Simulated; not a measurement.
**TiBr2: the effect of Hubbard term**

Crystal: TiBr2.

```
Br Ti
1.0
     3.62900    0.00000    0.00000
    -1.81450    3.14281    0.00000
     0.00000    0.00000    6.49200
Br Ti
2 1
Direct
  0.66667 0.33333 0.75000
  0.33333 0.66667 0.25000
  0.00000 0.00000 0.00000
```

Alike in all runs:

- Program: an electronic-structure code
- Task: band structure
- Functional: PBEsol
- Potentials or basis: built-in PAW
- Cutoff: 420 eV (not typed: the program's choice for these potentials)
- k mesh: 8 × 8 × 4
- Occupations: fermi-dirac, width 0.05 eV
- Spin: no spin polarisation
- Path: [["G", "M", "K", "G", "A", "L", "H", "A"], ["L", "M"], ["K", "H"]]
- Points for each segment of the path: 14
- Hubbard projectors: ortho-atomic (the default)
- Double counting: fll (the default)

```tsv
Hubbard term	pressure (GPa)	largest force (eV/Å)
none	-4.1	0.33
Ti d U = 1 eV	-3.5	0.28
Ti d U = 2 eV	-2.8	0.30
Ti d U = 3 eV	?	?
Ti d U = 4 eV	-0.4	0.20
Ti d U = 5 eV	0.7	0.11
Ti d U = 6 eV	1.7	0.02
Ti d U = 8 eV	3.6	0.16
```

**Question.** What does the run with Hubbard term Ti d U = 3 eV give?

**Answer.** Pressure -1.5 GPa; largest force 0.28 eV/Å.

Worked out: A parabola through the other rows of the pressure, of slope 0.985 GPa per eV there, gives -1.5 GPa, against the run's -1.5. The largest force follows no smooth curve through the other rows.

Caveats: the cell's inner coordinates are idealised or old, which leaves forces on the atoms; this functional lacks dispersion, which binds the layers, so the pressure and a relaxed spacing across them are unreliable; the PAW data sets come from PBE, with cores solved anew for the run's functional, which leaves a small shift of forces and pressure; U without spin polarisation on a metal has little footing (some runs).

Wall times with 3 atoms in the input: PBEsol band structure, 3.2 s; PBEsol+U band structure (7 runs), 3.6 to 4.9 s each. They ran on 2 threads of Intel Xeon Platinum 8488C (Sapphire Rapids). Launch command: `dft run input.yaml --threads 2 --pin off --max-ram 5632MiB --backend cpu --events-out ev --progress --plain --runs-dir out`. The times give a sense of scale, and aren't a controlled comparison. The hosts were shared with other jobs. The program was a development build.
